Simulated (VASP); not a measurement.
# MgTe (P6_3mc) in VASP: notebook, part 2 of 2

VASP 6.6.1.

### 3 Single point, PBEsol (strained and moved within a subgroup)

The input, INCAR:

```
SYSTEM = MgTe
PREC = Accurate
ENCUT = 520
EDIFF = 1E-6
ISMEAR = 0
SIGMA = 0.02
LREAL = .FALSE.
LASPH = .TRUE.
NELM = 100
ALGO = Normal
ISIF = 2
LWAVE = .FALSE.
LCHARG = .FALSE.
GGA = PS
NBANDS = 16
```

The input, KPOINTS:

```
Automatic mesh
0
G
  9 9 4
  0 0 0
```

The input, POSCAR:

```
MgTe
1.0
    4.3883659533      0.0000000000      0.0000000000
   -2.1941829767      3.8004363966      0.0000000000
    0.0000000000      0.0000000000      7.5917070000
Mg Te
2 2
Direct
    0.3333333333      0.6666666667      0.0024443467
    0.6666666667      0.3333333333      0.4955833547
    0.3333333333      0.6666666667      0.3753681454
    0.6666666667      0.3333333333      0.8666041532
```

Potentials or basis: VASP PAW PBE potentials, release 64 (Mg, Te).

Run with:

```
$ cat potpaw_PBE.64/Mg/POTCAR potpaw_PBE.64/Te/POTCAR > POTCAR
$ mpirun -np 1 vasp_std > vasp.out
```

OUTCAR:

```text
SYSTEM = MgTe
   PREC = Accurate
   ENCUT = 520
   EDIFF = 1E-6
   ISMEAR = 0
   LREAL = .FALSE.
   LASPH = .TRUE.
   NELM = 100
   ISIF = 2
   GGA = PS

 ion  position               nearest neighbor table
   1  0.333  0.667  0.002-   4 2.74   4 2.74   4 2.74   3 2.83
   2  0.667  0.333  0.496-   3 2.69   3 2.69   3 2.69   4 2.82
   3  0.333  0.667  0.375-   2 2.69   2 2.69   2 2.69   1 2.83
   4  0.667  0.333  0.867-   1 2.74   1 2.74   1 2.74   2 2.82

  LATTYP: Found a hexagonal cell.
 ALAT       =     4.3883659533
 C/A-ratio  =     1.7299621501

  Lattice vectors:

 A1 = (   4.3883659533,   0.0000000000,   0.0000000000)
 A2 = (  -2.1941829767,   3.8004363966,   0.0000000000)
 A3 = (   0.0000000000,   0.0000000000,   7.5917070000)

Analysis of symmetry for initial positions (statically):
=====================================================================
 Subroutine PRICEL returns:
 Original cell was already a primitive cell.

 Routine SETGRP: Setting up the symmetry group for a
 hexagonal supercell.

 Subroutine GETGRP returns: Found  6 space group operations
 (whereof  6 operations were pure point group operations)
 out of a pool of 24 trial point group operations.

The static configuration has the point symmetry C_3v.

Analysis of symmetry for dynamics (positions and initial velocities):
=====================================================================
 Subroutine PRICEL returns:
 Original cell was already a primitive cell.

 Routine SETGRP: Setting up the symmetry group for a
 hexagonal supercell.

 Subroutine GETGRP returns: Found  6 space group operations
 (whereof  6 operations were pure point group operations)
 out of a pool of 24 trial point group operations.

The dynamic configuration has the point symmetry C_3v.

 Subroutine INISYM returns: Found  6 space group operations
[... 121 lines left out ...]
     AMIX_MAG =   1.60;   BMIX_MAG =  1.00
  volume/ion in A,a.u.               =      31.65       213.61
  Fermi-wavevector in a.u.,A,eV,Ry     =   0.821529  1.552465  9.182707  0.674910
  Thomas-Fermi vector in A             =   1.932704
   LORBIT       =      0    0 simple, 1 ext, 2 COOP (PROOUT), +10 PAW based schemes
   GGA     = PS    functional components
   LHFCALC =     F    Hartree Fock is set to
   AEXX    =    0.0000 exact exchange contribution
   IVDW    =     0    specifies the selected vdW correction
   LEPSILON=     F    determine dielectric tensor
   LRPA    =     F    only Hartree local field effects (RPA)
 non-spin polarized calculation
 Gauss-broadening in eV      SIGMA  =   0.02
  energy-cutoff  :      520.00
  volume of cell :      126.61
 maximum number of plane-waves:      3430
 NGX is ok and might be reduce to    36
   NGX = 17   NGY = 17   NGZ = 29

 number of electron      16.0000001 magnetization

 Free energy of the ion-electron system (eV)
  ---------------------------------------------------
  ext. energy  EPLUGINS =         0.00000000
  ---------------------------------------------------
  free energy    TOTEN  =       -13.68605905 eV

  energy without entropy =      -13.68605905  energy(sigma->0) =      -13.68605905

 E-fermi :   2.5379     XC(G=0):  -8.2387

 val. band max:        2.4040138195   @ k =   0.0000   0.0000   0.0000
 cond. band min:       4.8165219509   @ k =   0.0000   0.0000   0.0000
 fundamental gap:      2.4125081315
 Fermi energy:         2.5379464938

 k-point     1 :       0.0000    0.0000    0.0000
  band No.  band energies     occupation
      1      -8.2112      2.00000
      2      -7.5933      2.00000
      3      -1.2720      2.00000
      4       1.9292      2.00000
      5       1.9292      2.00000
      6       2.0734      2.00000
[... 433 lines left out ...]
      3      -0.6648      2.00000
      4      -0.0549      2.00000
      5       0.4406      2.00000
      6       1.1866      2.00000
[... 8 lines left out ...]
     15       9.1162      0.00000
     16       9.3506      0.00000

 [... further k-points ...]

------------------------ aborting loop because EDIFF is reached ----------------------------------------

  FORCE on cell =-STRESS in cart. coord.  units (eV):
  Direction    XX          YY          ZZ          XY          YZ          ZX
  --------------------------------------------------------------------------------------
  -------------------------------------------------------------------------------------
  Total        2.7852701      2.7852701     -0.1044520     -0.0000000      0.0000000      0.0000000
  in kB       35.2453766     35.2453766     -1.3217568     -0.0000000      0.0000000      0.0000000
  external PRESSURE =      23.0563321 kB  Pullay stress =       0.0000000 kB

 VOLUME and BASIS-vectors are now :
 -----------------------------------------------------------------------------
  energy-cutoff  :      520.00
  volume of cell :      126.61
      direct lattice vectors                 reciprocal lattice vectors
     4.388365953  0.000000000  0.000000000     0.227875253  0.131563838  0.000000000
    -2.194182977  3.800436397  0.000000000     0.000000000  0.263127677  0.000000000
     0.000000000  0.000000000  7.591707000     0.000000000  0.000000000  0.131722681

 POSITION                                       TOTAL-FORCE (eV/Angst)
 -----------------------------------------------------------------------------------
     -0.00000      2.53362      0.01856         0.000000      0.000000      0.143882
      2.19418      1.26681      3.76232         0.000000     -0.000000      0.412155
     -0.00000      2.53362      2.84968         0.000000      0.000000     -0.480236
      2.19418      1.26681      6.57900        -0.000000      0.000000     -0.075800
 -----------------------------------------------------------------------------------
    total drift:                               -0.000000     -0.000000     -0.000393

  FREE ENERGIE OF THE ION-ELECTRON SYSTEM (eV)
  ---------------------------------------------------
  free  energy   TOTEN  =       -13.6860590477 eV

  energy  without entropy=      -13.6860590477  energy(sigma->0) =      -13.68605905
```

stdout:

```text
POSCAR found type information on POSCAR MgTe
 POSCAR found :  2 types and       4 ions
 scaLAPACK will be used
 -----------------------------------------------------------------------------
|                                                                             |
|                                                                             |
|     You enforced a specific xc type in the INCAR file but a different       |
|     I HOPE YOU KNOW WHAT YOU ARE DOING!                                     |
|                                                                             |
 -----------------------------------------------------------------------------

 LDA part: xc-table for (Slater+PW92), standard interpolation
 POSCAR, INCAR and KPOINTS ok, starting setup
 FFT: planning ... GRIDC
 FFT: planning ... GRID_SOFT
 FFT: planning ... GRID
 WAVECAR not read
 entering main loop
```

It took 44 s on 1 thread of Intel Xeon 6975P-C (Granite Rapids), shared host; peak memory 0.28 GiB.

Results:

```yaml
Free_energy: -13.6861 eV
Pressure: 2.3 GPa
Largest_force: 0.480 eV/Å
Band_gap_on_the_k_mesh: 2.41 eV, direct
```

Forces in eV/Å, atoms in the order of the input:
```
Mg   0.000  0.000  0.144
Mg   0.000  0.000  0.412
Te   0.000  0.000 -0.480
Te   0.000  0.000 -0.076
```

Stress tensor (GPa, compression positive):
```
 3.52  0.00  0.00
 0.00  3.52  0.00
 0.00  0.00 -0.13
```

Levels at points of the mesh, in eV from the valence-band top:
```
           k point  band 5  band 6  band 7  band 8  band 9  band 10  band 11  band 12
(0.00, 0.00, 0.00)   -0.47   -0.33    0.00    0.00    2.41     3.27     5.18     5.40
(0.00, 0.00, 0.50)   -0.36   -0.36   -0.13   -0.13    3.60     3.75     5.57     5.57
```

Caveat: the PAW data sets were made with another functional, which shifts forces and pressure a little; spin-orbit coupling is left out, which moves the levels of the heavy elements; an odd mesh through Γ misses points on the zone boundary, where band edges often lie.

### 4 Single point, PBEsol

The input, INCAR:

```
SYSTEM = MgTe
PREC     = Accurate       ! precision mode
ENCUT    = 520            ! plane-wave cutoff, eV
EDIFF    = 1E-6           ! SCF threshold, eV
ISMEAR   = 0              ! smearing method
SIGMA    = 0.1            ! smearing width, eV
LREAL    = .FALSE.        ! projectors in reciprocal space
LASPH    = .TRUE.         ! aspherical terms in the spheres
NELM     = 100            ! most SCF steps
ALGO     = Normal         ! electronic algorithm
ISIF     = 2              ! what is computed and relaxed
LWAVE    = .FALSE.        ! write WAVECAR
LCHARG   = .TRUE.         ! write CHGCAR
GGA      = PS             ! functional
LELF     = .TRUE.         ! ELF
LVHAR    = .TRUE.       
NBANDS   = 16             ! bands
```

The input, KPOINTS:

```
regular mesh
0
G
  6 6 4
  0 0 0
```

The input, POSCAR:

```
MgTe
1.0
    4.5400020208      0.0000000000      0.0000000000
   -2.2700010104      3.9317570832      0.0000000000
    0.0000000000      0.0000000000      7.3950000000
Mg Te
2 2
Direct
    0.3333333333      0.6666666667      0.0000000000
    0.6666666667      0.3333333333      0.5000000000
    0.3333333333      0.6666666667      0.3700000000
    0.6666666667      0.3333333333      0.8700000000
```

Run with:

```
$ cat potpaw_PBE.64/Mg/POTCAR potpaw_PBE.64/Te/POTCAR > POTCAR
$ mpirun -np 1 vasp_std > vasp.out
```

Run time: 52 s. Hardware: 1 thread of Intel Xeon Platinum 8488C (Sapphire Rapids), shared host; peak memory 0.25 GiB.

Results (log left out):

```
Free energy            : -13.7785 eV
Pressure               : 0.5 GPa
Largest force          : 0.216 eV/Å
Band gap on the k mesh : 2.42 eV, direct
```

Forces on the atoms (eV/Å):
```
Mg   0.000  0.000 -0.216
Mg   0.000  0.000 -0.216
Te   0.000  0.000  0.216
Te   0.000  0.000  0.216
```

Stress tensor (GPa, compression positive):
```
0.12 0.00 0.00
0.00 0.12 0.00
0.00 0.00 1.23
```

Levels at points of the mesh, in eV from the valence-band top:
```csv
k point,band 4,band 5,band 6,band 7,band 8,band 9,band 10,band 11,band 12,band 13
"(0.00, 0.00, 0.00)",-0.50,-0.50,-0.09,0.00,0.00,2.42,2.97,5.25,5.25,5.63
"(0.50, 0.00, 0.00)",-2.68,-2.11,-1.27,-1.13,-0.45,3.08,3.81,4.13,5.36,6.68
"(0.00, 0.00, 0.50)",-2.15,-0.27,-0.27,-0.27,-0.27,3.45,3.45,5.50,5.50,5.50
"(0.50, 0.00, 0.50)",-3.27,-0.99,-0.99,-0.91,-0.91,3.10,3.10,4.21,4.21,6.96
```

Caveat: the PAW data sets were made with another functional, which shifts forces and pressure a little; spin-orbit coupling is left out, which moves the levels of the heavy elements. PBEsol gaps usually lie below the measured ones, often by a third to a half.

### 5 The runs side by side

| cell | k mesh | smearing | gap on the mesh (eV) | pressure (GPa) | largest force (eV/Å) |
| --- | --- | --- | --- | --- | --- |
| all atoms moved at random, cell strained at random | 9 × 9 × 4 | gaussian 0.02 eV | 1.98 | -2.3 | 0.19 |
| strained and moved within a subgroup | 9 × 9 × 4 | gaussian 0.02 eV | 2.41 | 2.3 | 0.48 |
| as given | 6 × 6 × 4 | gaussian 0.1 eV | 2.42 | 0.5 | 0.22 |

Alike in all rows: task single point; level PBEsol; potentials or basis VASP PAW PBE potentials, release 64 (Mg, Te); no spin polarisation; cutoff (eV) 520.

Caveats: the PAW data sets were made with another functional, which shifts forces and pressure a little; spin-orbit coupling is left out, which moves the levels of the heavy elements; an odd mesh through Γ misses points on the zone boundary, where band edges often lie (some runs).

Absolute energies hang on the potentials; compare differences alone.
